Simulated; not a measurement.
## Does relaxation matter for the field gradients of RbMgCO3F?

Start: a measured structure from the Crystallography Open Database (COD), atoms as given.

Space group P-62m (No. 189); a = 9.0160, c = 3.9403 Å, γ = 120.00°.

```
site  Wyckoff  site symmetry       x       y       z
  Rb       3f            m2m  0.0000  0.3825  0.0000
  Mg       3g            m2m  0.0000  0.7188  0.5000
  C7       2d           -6..  0.3333  0.6667  0.5000
  C9       1b           -62m  0.0000  0.0000  0.5000
 O10       6k            m..  0.2012  0.6833  0.5000
 O16       3g            m2m  0.0000  0.1424  0.5000
   F       3f            m2m  0.2788  0.2788  0.0000
```

One atom of each set is listed.

Method: Kohn–Sham DFT, PBE, plane waves and PAW, scalar-relativistic, 420 eV cutoff, Γ-centred 3×3×6 k-points, Fermi–Dirac smearing 0.02 eV.

The largest force at the start is 1.1 eV/Å. Relaxing the ions at fixed cell moves them by 0.021 Å at most (atom 5, Mg) and 0.016 Å rms. End positions:

Rb (0.0000, 0.3847, 0.0000)
Mg (0.0000, 0.7211, 0.5000)
C7 (0.3333, 0.6667, 0.5000)
C9 (0.0000, 0.0000, 0.5000)
O10 (0.2001, 0.6841, 0.5000)
O16 (0.0000, 0.1433, 0.5000)
F (0.2765, 0.2765, 0.0000)

```json
{"site": "Rb", "moved (Å)": "0.020", "first shell before": "10 O at 2.93–3.17 Å, 3 F at 3.05–3.09 Å", "first shell after": "10 O at 2.94–3.17 Å, 3 F at 3.05–3.10 Å", "V_zz before (10²¹ V/m²)": "-2.71", "η before": "0.01"}
{"site": "Mg", "moved (Å)": "0.021", "first shell before": "2 F at 1.97 Å, 4 O at 1.99–2.20 Å", "first shell after": "2 F at 1.97 Å, 4 O at 1.99–2.18 Å", "V_zz before (10²¹ V/m²)": "-1.05", "η before": "0.28"}
{"site": "C7", "moved (Å)": "0.000", "first shell before": "3 O at 1.27 Å", "first shell after": "3 O at 1.29 Å", "V_zz before (10²¹ V/m²)": "2.19", "η before": "0.00"}
{"site": "C9", "moved (Å)": "0.000", "first shell before": "3 O at 1.28 Å", "first shell after": "3 O at 1.29 Å", "V_zz before (10²¹ V/m²)": "2.28", "η before": "0.00"}
{"site": "O10", "moved (Å)": "0.015", "first shell before": "1 C at 1.27 Å, 1 Mg at 1.99 Å, angle 178°", "first shell after": "1 C at 1.29 Å, 1 Mg at 1.99 Å, angle 178°", "V_zz before (10²¹ V/m²)": "12.29", "η before": "0.91"}
{"site": "O16", "moved (Å)": "0.008", "first shell before": "1 C at 1.28 Å, 2 Mg at 2.20 Å", "first shell after": "1 C at 1.29 Å, 2 Mg at 2.18 Å", "V_zz before (10²¹ V/m²)": "11.12", "η before": "0.51"}
{"site": "F", "moved (Å)": "0.020", "first shell before": "2 Mg at 1.97 Å, angle 179°", "first shell after": "2 Mg at 1.97 Å, angle 179°", "V_zz before (10²¹ V/m²)": "5.37", "η before": "0.08"}
```

Problem. How do the gradients change?

Solution. 

| site | V_zz after | η after | change of V_zz |
| --- | --- | --- | --- |
| Rb | -2.69 | 0.01 | +0.02 |
| Mg | -1.01 | 0.22 | +0.04 |
| C7 | 2.12 | 0.00 | -0.07 |
| C9 | 2.23 | 0.00 | -0.05 |
| O10 | 12.65 | 0.88 | +0.36 |
| O16 | 11.37 | 0.50 | +0.25 |
| F | 5.35 | 0.09 | -0.02 |

The largest change of V_zz is on O10, from 12.29 to 12.65. In per cent, |V_zz| changes by -1 on Rb, -4 on Mg, -3 to -2 on C, +2 to +3 on O, 0 on F (all sites that start above 0.5).

Without spin–orbit coupling (the program notes it for Rb) the gradients can shift by some per cent, and by up to a factor of two, as the program warns.
Before: At this cell the principal stresses reach 6 GPa in size with PBE, which can matter for small gradients.

Run times: of two timed runs behind this (inputs of 21 atoms), the shorter took 53 s of wall time and the longer 2.8 min, on one thread of AMD EPYC 7R43 (Zen 3). Launch command: `dft run input.yaml --threads 1 --pin off --max-ram 2560MiB --backend cpu --events-out ev --progress --plain --runs-dir out`. The hosts were shared, so the times are rough. The program was a development build.
